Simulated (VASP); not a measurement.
# MgSe: 2 changes to a working input (MP2 pressure from two volumes)

MgSe, Fm-3m (no. 225), 2 atoms in the cell. HF, MP2 total energies; PAW potentials Se_GW, Mg_GW (PBE set).

This input works:

INCAR.step1:
```
  ALGO = Normal
  EDIFF = 1E-7
  ENCUT = 200
  GGA = PE
  ISMEAR = 0
  LASPH = True
  LCHARG = False
  LREAL = False
  LWAVE = True
  PREC = Accurate
  SIGMA = 0.01
```

INCAR.step2:
```
  AEXX = 1.0
  AGGAC = 0.0
  ALDAC = 0.0
  ALGO = All
  EDIFF = 1E-6
  ENCUT = 200
  GGA = PE
  HFRCUT = -1
  ISMEAR = 0
  KPAR = 4
  LASPH = True
  LCHARG = False
  LHFCALC = True
  LREAL = False
  LWAVE = False
  PREC = Accurate
  PRECFOCK = Fast
  SIGMA = 0.01
```

INCAR.step3:
```
  ALGO = Normal
  EDIFF = 1E-6
  ENCUT = 200
  GGA = PE
  ISMEAR = 0
  LASPH = True
  LCHARG = False
  LREAL = False
  LWAVE = True
  PREC = Accurate
  SIGMA = 0.01
```

INCAR.step4:
```
  AEXX = 1.0
  AGGAC = 0.0
  ALDAC = 0.0
  ALGO = All
  EDIFF = 1E-7
  ENCUT = 200
  GGA = PE
  HFRCUT = -1
  ISMEAR = 0
  LASPH = True
  LCHARG = False
  LHFCALC = True
  LORBITALREAL = True
  LREAL = False
  LWAVE = True
  PREC = Accurate
  PRECFOCK = Fast
  SIGMA = 0.01
```

INCAR.step5, as INCAR.step4 but for:
```
- ALGO = All
- EDIFF = 1E-7
+ ALGO = Exact
+ EDIFF = 1E-8
+ NBANDS = 259
+ NELM = 1
```

INCAR.step6, as INCAR.step5 but for:
```
- ALGO = Exact
- HFRCUT = -1
- LWAVE = True
- NBANDS = 259
- NELM = 1
+ ALGO = ACFDTRK
+ KPAR = 2
+ LMP2LT = True
+ LWAVE = False
+ NBANDS = 260
+ NOMEGA = 6
```

INCAR.step11, as INCAR.step6 but for:
```
- ALGO = ACFDTRK
- KPAR = 2
- LMP2LT = True
- LWAVE = False
- NBANDS = 260
- NOMEGA = 6
+ ALGO = Exact
+ HFRCUT = -1
+ LWAVE = True
+ NBANDS = 283
+ NELM = 1
```

INCAR.step12, as INCAR.step11 but for:
```
- ALGO = Exact
- HFRCUT = -1
- LWAVE = True
- NBANDS = 283
- NELM = 1
+ ALGO = ACFDTRK
+ KPAR = 2
+ LMP2LT = True
+ LWAVE = False
+ NBANDS = 284
+ NOMEGA = 6
```

KPOINTS.step1:
```
Automatic mesh
0
Gamma
  4 4 4
  0 0 0
```

KPOINTS.step3:
```
Automatic mesh
0
Gamma
  2 2 2
  0 0 0
```

POSCAR.step1:
```
MgSe
1.0
    0.0000000000      2.6979678146      2.6979678146
    2.6979678146      0.0000000000      2.6979678146
    2.6979678146      2.6979678146      0.0000000000
Se Mg
1 1
Direct
    0.5000000000      0.5000000000      0.5000000000
    0.0000000000      0.0000000000      0.0000000000
```

POSCAR.step7:
```
MgSe
1.0
    0.0000000000      2.7524869036      2.7524869036
    2.7524869036      0.0000000000      2.7524869036
    2.7524869036      2.7524869036      0.0000000000
Se Mg
1 1
Direct
    0.5000000000      0.5000000000      0.5000000000
    0.0000000000      0.0000000000      0.0000000000
```

Commands (each step's output is kept before the next begins):
```
cat potpaw_PBE.64/Se_GW/POTCAR potpaw_PBE.64/Mg_GW/POTCAR > POTCAR
cp INCAR.step1 INCAR
cp KPOINTS.step1 KPOINTS
cp POSCAR.step1 POSCAR
mpirun -np 4 vasp_std > vasp.out
cp INCAR.step2 INCAR
mpirun -np 4 vasp_std > vasp.out
rm WAVECAR CHG
cp INCAR.step3 INCAR
cp KPOINTS.step3 KPOINTS
mpirun -np 4 vasp_std > vasp.out
cp INCAR.step4 INCAR
mpirun -np 4 vasp_std > vasp.out
cp INCAR.step5 INCAR
mpirun -np 4 vasp_std > vasp.out
cp INCAR.step6 INCAR
mpirun -np 4 vasp_std > vasp.out
rm WAVECAR CHG
cp INCAR.step1 INCAR
cp KPOINTS.step1 KPOINTS
cp POSCAR.step7 POSCAR
mpirun -np 4 vasp_std > vasp.out
cp INCAR.step2 INCAR
mpirun -np 4 vasp_std > vasp.out
rm WAVECAR CHG
cp INCAR.step3 INCAR
cp KPOINTS.step3 KPOINTS
mpirun -np 4 vasp_std > vasp.out
cp INCAR.step4 INCAR
mpirun -np 4 vasp_std > vasp.out
cp INCAR.step11 INCAR
mpirun -np 4 vasp_std > vasp.out
cp INCAR.step12 INCAR
mpirun -np 4 vasp_std > vasp.out
```

Change A:

```
(steps 4 and 5 and 6 and 10 and 11 and 12)
- LORBITALREAL = True
```

Change B:

```
(steps 4 and 5 and 10 and 11)
- AEXX = 1.0
- ALDAC = 0.0
- AGGAC = 0.0
+ AEXX = 0.25
```

How does each of the changed runs end?

## Answer

- A: The run ends normally, and stays near the working input's results: MP2 pressure within 0.5 GPa.
- B: The run ends normally, but its results are wrong: MP2 pressure 2.88 in place of 2.19 GPa. Hybrid orbitals in place of Hartree-Fock.

The working inputs serve as the yardstick here. Their own meshes and cutoffs needn't be converged.

Run times: 4 timed runs behind this (inputs of 2 atoms) took 5.4 min to 2.4 h of wall time each, on 4 MPI ranks of AMD EPYC 7R43 (Zen 3). Among them: HF relaxation, 2.4 h. The hosts were shared, so the times are rough.
